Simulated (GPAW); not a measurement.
# TbO2 (Fm-3m) in GPAW: a series of runs

Aim: see how the results for TbO2 move with the level of theory and the settings. Levels: LDA, vdW-DF-cx, r2SCAN+U. Tasks: equation of state, band structure.

Program: GPAW 26.7.0. These are calculated values, not measurements. Logs are shortened: lines on timing, memory, paths and dates and some standing lists are left out, and cuts for length are marked. The log counts tension as positive stress, the text compression.

**Experimental background.**

From “Strengths of covalent bonds in LnO2 determined from O K-edge XANES spectra using a Hubbard model”, 2023, pmc:10646950, for a powder of TbO2: band gap 2 ± 0.05 eV (optical).

How close the calculation comes is told below.

**1. The structure**

The structure is cubic, space group Fm-3m (No. 225). The conventional cell has a = 5.220 Å, b = 5.220 Å, c = 5.220 Å, α = 90.00°, β = 90.00°, γ = 90.00°. Around Tb (site symmetry m-3m) lie 8 O at 2.26 Å. Around O (site symmetry -43m) lie 4 Tb at 2.26 Å.

**2. Equation of state, LDA, collinear spin, ferromagnetic start**

Input file run.py:

```python
import spglib
from ase import Atoms
from ase.eos import EquationOfState
from ase.io import Trajectory, read
from ase.units import GPa
from gpaw import GPAW, PW

atoms = read('TbO2.cif')
cell, positions, numbers = spglib.find_primitive(
    (atoms.cell[:], atoms.get_scaled_positions(), atoms.numbers), symprec=1e-4)
atoms = Atoms(numbers, cell=cell, scaled_positions=positions, pbc=True)
atoms.set_initial_magnetic_moments([6.0, 0.0, 0.0])

traj = Trajectory('eos.traj', 'w')
volumes, energies = [], []
for x in [0.94, 0.96, 0.98, 1.0, 1.02, 1.04, 1.06]:
    a = atoms.copy()
    a.set_cell(atoms.cell * x**(1 / 3), scale_atoms=True)
    calc = GPAW(mode=PW(800),
                xc='LDA',
                kpts={'size': (6, 6, 6), 'gamma': True},
                occupations={'name': 'fermi-dirac', 'width': 0.05},
                nbands=31,
                convergence={'density': 1e-05, 'energy': 1e-05},
                maxiter=150,
                txt=f'eos-{x:.2f}.txt')
    a.calc = calc
    energies.append(a.get_potential_energy(force_consistent=True))
    volumes.append(a.get_volume())
    p = -a.get_stress()[:3].mean() / GPa
    calc.write(f'eos-{x:.2f}.gpw')
    traj.write(a)
    print(f'{x:.2f} {volumes[-1]:10.4f} A^3 {energies[-1]:14.6f} eV {p:9.3f} GPa', flush=True)

v0, e0, B = EquationOfState(volumes, energies, eos='birchmurnaghan').fit()
print(f'V0 = {v0:.4f} A^3, E0 = {e0:.6f} eV, B0 = {B / GPa:.2f} GPa')
```

Input file TbO2.cif:

```cif
data_TbO2
_cell_length_a 5.22000000
_cell_length_b 5.22000000
_cell_length_c 5.22000000
_cell_angle_alpha 90.00000000
_cell_angle_beta 90.00000000
_cell_angle_gamma 90.00000000
_space_group_name_H-M_alt 'Fm-3m'
_space_group_name_Hall '-F 4 2 3'
_space_group_IT_number 225
loop_
_space_group_symop_operation_xyz
'x,y,z'
'-x,-y,-z'
'-y,x,z'
'y,-x,-z'
'-x,-y,z'
'x,y,-z'
'y,-x,z'
'-y,x,-z'
'x,-y,-z'
'-x,y,z'
'-y,-x,-z'
'y,x,z'
'-x,y,-z'
'x,-y,z'
'y,x,-z'
'-y,-x,z'
'z,x,y'
'-z,-x,-y'
'z,-y,x'
'-z,y,-x'
'z,-x,-y'
'-z,x,y'
'z,y,-x'
'-z,-y,x'
'-z,x,-y'
'z,-x,y'
'-z,-y,-x'
'z,y,x'
'-z,-x,y'
'z,x,-y'
'-z,y,x'
'z,-y,-x'
'y,z,x'
'-y,-z,-x'
'x,z,-y'
'-x,-z,y'
'-y,z,-x'
'y,-z,x'
'-x,z,y'
'x,-z,-y'
'-y,-z,x'
'y,z,-x'
'-x,-z,-y'
'x,z,y'
'y,-z,-x'
'-y,z,x'
'x,-z,y'
'-x,z,-y'
'x,y+1/2,z+1/2'
'-x,-y+1/2,-z+1/2'
'-y,x+1/2,z+1/2'
[... 62 lines left out ...]
'-z+1/2,-x,-y+1/2'
'z+1/2,-y,x+1/2'
'-z+1/2,y,-x+1/2'
'z+1/2,-x,-y+1/2'
'-z+1/2,x,y+1/2'
'z+1/2,y,-x+1/2'
'-z+1/2,-y,x+1/2'
'-z+1/2,x,-y+1/2'
'z+1/2,-x,y+1/2'
'-z+1/2,-y,-x+1/2'
'z+1/2,y,x+1/2'
'-z+1/2,-x,y+1/2'
'z+1/2,x,-y+1/2'
'-z+1/2,y,x+1/2'
'z+1/2,-y,-x+1/2'
'y+1/2,z,x+1/2'
'-y+1/2,-z,-x+1/2'
'x+1/2,z,-y+1/2'
'-x+1/2,-z,y+1/2'
'-y+1/2,z,-x+1/2'
'y+1/2,-z,x+1/2'
'-x+1/2,z,y+1/2'
'x+1/2,-z,-y+1/2'
'-y+1/2,-z,x+1/2'
'y+1/2,z,-x+1/2'
'-x+1/2,-z,-y+1/2'
'x+1/2,z,y+1/2'
'y+1/2,-z,-x+1/2'
'-y+1/2,z,x+1/2'
'x+1/2,-z,y+1/2'
'-x+1/2,z,-y+1/2'
'x+1/2,y+1/2,z'
'-x+1/2,-y+1/2,-z'
'-y+1/2,x+1/2,z'
'y+1/2,-x+1/2,-z'
'-x+1/2,-y+1/2,z'
'x+1/2,y+1/2,-z'
'y+1/2,-x+1/2,z'
'-y+1/2,x+1/2,-z'
'x+1/2,-y+1/2,-z'
'-x+1/2,y+1/2,z'
'-y+1/2,-x+1/2,-z'
'y+1/2,x+1/2,z'
'-x+1/2,y+1/2,-z'
'x+1/2,-y+1/2,z'
'y+1/2,x+1/2,-z'
'-y+1/2,-x+1/2,z'
'z+1/2,x+1/2,y'
'-z+1/2,-x+1/2,-y'
'z+1/2,-y+1/2,x'
'-z+1/2,y+1/2,-x'
'z+1/2,-x+1/2,-y'
'-z+1/2,x+1/2,y'
'z+1/2,y+1/2,-x'
'-z+1/2,-y+1/2,x'
'-z+1/2,x+1/2,-y'
'z+1/2,-x+1/2,y'
'-z+1/2,-y+1/2,-x'
'z+1/2,y+1/2,x'
'-z+1/2,-x+1/2,y'
'z+1/2,x+1/2,-y'
'-z+1/2,y+1/2,x'
'z+1/2,-y+1/2,-x'
'y+1/2,z+1/2,x'
'-y+1/2,-z+1/2,-x'
'x+1/2,z+1/2,-y'
'-x+1/2,-z+1/2,y'
'-y+1/2,z+1/2,-x'
'y+1/2,-z+1/2,x'
'-x+1/2,z+1/2,y'
'x+1/2,-z+1/2,-y'
'-y+1/2,-z+1/2,x'
'y+1/2,z+1/2,-x'
'-x+1/2,-z+1/2,-y'
'x+1/2,z+1/2,y'
'y+1/2,-z+1/2,-x'
'-y+1/2,z+1/2,x'
'x+1/2,-z+1/2,y'
'-x+1/2,z+1/2,-y'
loop_
_atom_site_label
_atom_site_type_symbol
_atom_site_symmetry_multiplicity
_atom_site_Wyckoff_symbol
_atom_site_fract_x
_atom_site_fract_y
_atom_site_fract_z
_atom_site_occupancy
Tb1 Tb 4 a 0.0000000000 0.0000000000 0.0000000000 1
O1 O 8 c 0.2500000000 0.2500000000 0.7500000000 1
```

Potentials or basis: the program's PAW data sets (release 1.2.1) made for this functional, pw.

On the command line:

```console
OMP_NUM_THREADS=1 python run.py
```

Log:

```text
__  _  _
 | _ |_)|_||  |
 |__||  | ||/\| - 26.7.0

Input parameters:
  mode=PW(ecut=800.0),
  convergence={'density': 1e-05, 'energy': 1e-05},
  kpts=MonkhorstPack(size=(6, 6, 6), gamma=True),
  maxiter=150,
  nbands=31,
  occupations=Occupations(name='fermi-dirac', width=0.05),
  xc=XC(name='LDA')

Diagonalizing LCAO Hamiltonian
Converting LCAO to pw mode

                   O

           O

       Tb

Atoms  # Å, Bohr magnetons
|   | symbol |        x |        y |        z |    initial magnetic moments |
|---|--------|----------|----------|----------|-----------------------------|
| 0 |     Tb | 0.000000 | 0.000000 | 0.000000 | ( 0.0000,  0.0000,  6.0000) |
| 1 |      O | 3.835080 | 3.835080 | 3.835080 | ( 0.0000,  0.0000,  0.0000) |
| 2 |      O | 1.278360 | 1.278360 | 1.278360 | ( 0.0000,  0.0000,  0.0000) |

Unit cell  # Å
| periodic |        x |        y |        z |  lengths |    angles |
|----------|----------|----------|----------|----------|-----------|
|      yes | 0.000000 | 2.556720 | 2.556720 | 3.615748 | 60.000000 |
|      yes | 2.556720 | 0.000000 | 2.556720 | 3.615748 | 60.000000 |
|      yes | 2.556720 | 2.556720 | 0.000000 | 3.615748 | 60.000000 |

Number of symmetries: 48
Symmetry operations  # r_c * U_cc + t_c -> r_c
|    | kind |            matrix            |
|----|------|------------------------------|
|  0 |  σ   |  1, 0, 0,  1, 0,-1,  1,-1, 0 |
|  1 |  C2  |  1, 0, 0,  1,-1, 0,  1, 0,-1 |
|  2 |  E   |  1, 0, 0,  0, 1, 0,  0, 0, 1 |
|  3 |  σ   |  1, 0, 0,  0, 0, 1,  0, 1, 0 |
|  4 |  C4  |  1, 0,-1,  1, 0, 0,  1,-1, 0 |
|  5 |  S6  |  1, 0,-1,  1,-1, 0,  1, 0, 0 |
|  6 |  σ   |  1, 0,-1,  0, 1,-1,  0, 0,-1 |
|  7 |  C3  |  1, 0,-1,  0, 0,-1,  0, 1,-1 |
|  8 |  S6  |  1,-1, 0,  1, 0, 0,  1, 0,-1 |
|  9 |  C4  |  1,-1, 0,  1, 0,-1,  1, 0, 0 |
| 10 |  C3  |  1,-1, 0,  0,-1, 1,  0,-1, 0 |
| 11 |  σ   |  1,-1, 0,  0,-1, 0,  0,-1, 1 |
| 12 |  σ   |  0, 1, 0,  1, 0, 0,  0, 0, 1 |
| 13 |  C4  |  0, 1, 0,  0, 1,-1, -1, 1, 0 |
| 14 |  C3  |  0, 1, 0,  0, 0, 1,  1, 0, 0 |
| 15 |  S6  |  0, 1, 0, -1, 1, 0,  0, 1,-1 |
| 16 |  C2  |  0, 1,-1,  1, 0,-1,  0, 0,-1 |
| 17 |  σ   |  0, 1,-1,  0, 1, 0, -1, 1, 0 |
| 18 |  S4  |  0, 1,-1,  0, 0,-1,  1, 0,-1 |
| 19 |  C4  |  0, 1,-1, -1, 1, 0,  0, 1, 0 |
| 20 |  C3  |  0, 0, 1,  1, 0, 0,  0, 1, 0 |
| 21 |  σ   |  0, 0, 1,  0, 1, 0,  1, 0, 0 |
| 22 |  S6  |  0, 0, 1,  0,-1, 1, -1, 0, 1 |
| 23 |  C4  |  0, 0, 1, -1, 0, 1,  0,-1, 1 |
| 24 |  S4  |  0, 0,-1,  1, 0,-1,  0, 1,-1 |
| 25 |  C3  |  0, 0,-1,  0, 1,-1,  1, 0,-1 |
| 26 |  C2  |  0, 0,-1,  0,-1, 0, -1, 0, 0 |
| 27 |  S6  |  0, 0,-1, -1, 0, 0,  0,-1, 0 |
| 28 |  S4  |  0,-1, 1,  1,-1, 0,  0,-1, 0 |
| 29 |  C4  |  0,-1, 1,  0, 0, 1, -1, 0, 1 |
| 30 |  C2  |  0,-1, 1,  0,-1, 0,  1,-1, 0 |
| 31 |  σ   |  0,-1, 1, -1, 0, 1,  0, 0, 1 |
| 32 |  C3  |  0,-1, 0,  1,-1, 0,  0,-1, 1 |
| 33 |  S6  |  0,-1, 0,  0, 0,-1, -1, 0, 0 |
| 34 |  S4  |  0,-1, 0,  0,-1, 1,  1,-1, 0 |
[... 109 lines left out ...]

    Using partial waves for O as LCAO basis

Reference energy: -322460.862154  # eV

eigensolver:
  PPCG
  Converge bands: occupied
  niter=2

density mixing:
  MSR1-Mixer
  Pratt-step length: 0.05
  Maximum mixing coefficient: 0.75
  Old densities: 10
  SVD Regularization: 0.005
  Good broyden scale: 1.0
  Trust region scale: 1.0
  Backstep threshold: 4.0
  History deletion threshold: 6.0
  Fourier metric: weight=20.0, sigma=0.015

occupation numbers:
  Fermi-Dirac:
    width: 0.0500  # eV

poisson solver:
  ecut: 6400.0  # eV

xc functional:
  name: None

convergence criteria:
- Maximum integral of absolute [dens]ity change: 1e-05 electrons / valence electron
- Maximum [total energy] change in last 3 cyles: 1e-05 eV / valence electron
- Maximum integral of absolute [eigenst]ate change: 4e-08 eV^2 / valence electron
maximum number of iterations: 150

SCF iterations
|iter     | |      energy | eigst |  dens |  magmom |
|---------|-|-------------|-------|-------|---------|
|iter:   1| |  -31.122832 | -0.12 |       |  +5.8353|
|iter:   2| |  -30.087324 | -2.01 | -0.76 |  +5.8935|
|iter:   3| |  -29.526303 | -1.23 | -0.82 |  +6.3420|
|iter:   4| |  -30.183203 | -1.48 | -0.85 |  +6.1292|
|iter:   5| |  -29.851428 | -2.73 | -0.96 |  +6.2741|
|iter:   6| |  -29.100750 | -1.93 | -1.11 |  +6.4916|
|iter:   7| |  -29.046652 | -2.88 | -1.49 |  +6.6809|
|iter:   8| |  -29.078234 | -3.39 | -1.89 |  +6.8445|
|iter:   9| |  -29.064529 | -4.11 | -1.85 |  +6.9086|
|iter:  10| |  -29.063616 | -4.67 | -2.28 |  +6.9699|
|iter:  11| |  -29.063901 | -6.01 | -2.86 |  +6.9814|
|iter:  12| |  -29.063928 | -7.08 | -3.35 |  +6.9767|
|iter:  13| |  -29.063947c| -7.96c| -3.93 |  +6.9775|
|iter:  14| |  -29.063951c| -7.60c| -4.40 |  +6.9771|
|iter:  15| |  -29.063952c| -8.53c| -5.13c|  +6.9770|

Converged in 15 steps
Energy contributions relative to reference atoms: (reference = -322460.862154)

Energy contributions:
  Kinetic:         -85.245171
  Coulomb:          73.199586
  Zero:              3.277496
  External:          0.000000
  Xc:              -20.293474
  Entropy:          -0.004776
  Spinorbit:         0.000000
  ----------------------------
  Free energy:     -29.066340
  Extrapolated:    -29.063952

dipole moment: (-28.252124, -28.252124, -28.252124)  # |e|*Ang

Total magnetic moment: (0.000000, 0.000000, 6.977000)

Local magnetic moments
|        x |        y |        z |
|----------|----------|----------|
| 0.000000 | 0.000000 | 6.238477 |  # Tb   0
| 0.000000 | 0.000000 | 0.217680 |  # O    1
| 0.000000 | 0.000000 | 0.217680 |  # O    2

Fermi level: 9.164
Eigenvalues  # (at kpt = [0.000, 0.000, 0.000])
| band index |      eig [eV] | occ [0-1] |      eig [eV] | occ [0-1] |
|------------|---------------|-----------|---------------|-----------|
|          0 |       -35.662 |     1.000 |       -33.062 |     1.000 |
|        ... |               |           |               |           |
|          8 |         3.955 |     1.000 |         4.444 |     1.000 |
|          9 |         4.493 |     1.000 |         8.028 |     1.000 |
|         10 |         4.493 |     1.000 |         8.028 |     1.000 |
|         11 |         4.493 |     1.000 |         8.028 |     1.000 |
|         12 |         4.710 |     1.000 |         9.482 |     0.002 |
|         13 |         4.710 |     1.000 |         9.482 |     0.002 |
|         14 |         4.710 |     1.000 |         9.482 |     0.002 |
|         15 |         5.029 |     1.000 |         9.818 |     0.000 |
|         16 |         8.733 |     1.000 |        10.553 |     0.000 |
|         17 |         8.733 |     1.000 |        10.553 |     0.000 |
|         18 |         8.733 |     1.000 |        10.553 |     0.000 |
|         19 |        14.597 |     0.000 |        15.289 |     0.000 |
|         20 |        14.597 |     0.000 |        15.289 |     0.000 |
|         21 |        15.799 |     0.000 |        16.099 |     0.000 |
|         22 |        21.546 |     0.000 |        22.628 |     0.000 |
|        ... |               |           |               |           |
|         30 |        35.659 |     0.000 |        36.349 |     0.000 |

No gap
No difference between direct/indirect transitions

Stress tensor  # eV/Ang^3
|         x |         y |         z |
|-----------|-----------|-----------|
| -0.096212 |  0.000000 | -0.000000 |
|  0.000000 | -0.096212 | -0.000000 |
| -0.000000 | -0.000000 | -0.096212 |

# Writing to eos-0.94.gpw (mode='')
```

Wall time 3.6 min (1 thread of AMD EPYC 9R14 (Zen 4), shared host); peak memory 0.39 GiB.

What came out:

```
Equilibrium volume                      : 11.92 Å³/atom
Bulk modulus                            : 199 GPa
Pressure derivative of the bulk modulus : 4.6
```

Energy against volume, from the lowest point:
```csv
volume (Å³/atom),energy (meV/atom)
11.142,35.46
11.379,16.32
11.616,4.76
11.853,0.00
12.090,1.29
12.327,7.95
12.564,19.53
```

Caveat: one-centre terms of the f shell are cut off; the magnetic or orbital state may not be the lowest; spin-orbit coupling is left out, which moves the levels of the heavy elements; without U or exact exchange the f levels are misplaced, which can close gaps and shift moments and volumes. The state reached can hang on the start; a lower one may exist.

(Continued in part 2 of 2.)
